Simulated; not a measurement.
CeAl3Cu:

```xyz
5
Lattice="-2.1133 2.1133 5.3118 2.1133 -2.1133 5.3118 2.1133 2.1133 -5.3118" Properties=species:S:1:pos:R:3 pbc="T T T"
Ce    0.0000    0.0000   10.4540
Cu    0.0000    0.0000    6.5664
Al    0.0000    2.1133    2.4937
Al    2.1133    0.0000    2.4937
Al    0.0000    0.0000    4.1718
```

The cell is a database's computed one.

Alike in all runs: program unnamed; functional PBE; potentials or basis built-in PAW; cutoff 420 eV (not typed: the program's choice for these potentials); k mesh 9 × 9 × 9; occupations fermi-dirac, width 0.05 eV.

Starts and where they ended:

| start | free energy over the lowest (meV/atom) | net moment (μB) | site or absolute moments (μB) | gap |
| --- | --- | --- | --- | --- |
| collinear spin, random start of up to 0.6 μB | 0.0 | -0.73 | Ce -0.67; Cu +0.00; Al +0.00, -0.00 | none (metal or under the smearing width) |
| collinear spin, antiferromagnetic start of up to 1 μB | 0.0 | 0.73 | Ce +0.67; Cu -0.00; Al -0.00, +0.00 | none (metal or under the smearing width) |
| no spin polarisation | 4.8 | - | - | none (metal or under the smearing width) |
| collinear spin, ferrimagnetic start of up to 1 μB | 0.0 | 0.73 | Ce +0.67; Cu -0.00; Al -0.00, +0.00 | none (metal or under the smearing width) |
| collinear spin, ferromagnetic start of up to 1 μB | 0.0 | 0.73 | Ce +0.67; Cu -0.00; Al -0.00, +0.00 | none (metal or under the smearing width) |

Allowing spin polarisation gains 5 meV/atom. A still lower state may exist.

Caveats: without U or exact exchange the f levels are misplaced, which can close gaps and shift moments and volumes; the magnetic or orbital state may not be the lowest (some runs); spin-orbit coupling is left out, which moves the levels of the heavy elements (some runs).

Cost: 5 timed runs behind this (PBE single point; inputs of 5 atoms) took 5 to 30 s of wall time each (median 27 s), on 2 threads of Intel Xeon 6975P-C (Granite Rapids). Launch command: `dft run input.yaml --threads 2 --pin off --max-ram 5632MiB --backend cpu --events-out ev --progress --plain --runs-dir out`. The hosts were shared with other jobs. The program was a development build.
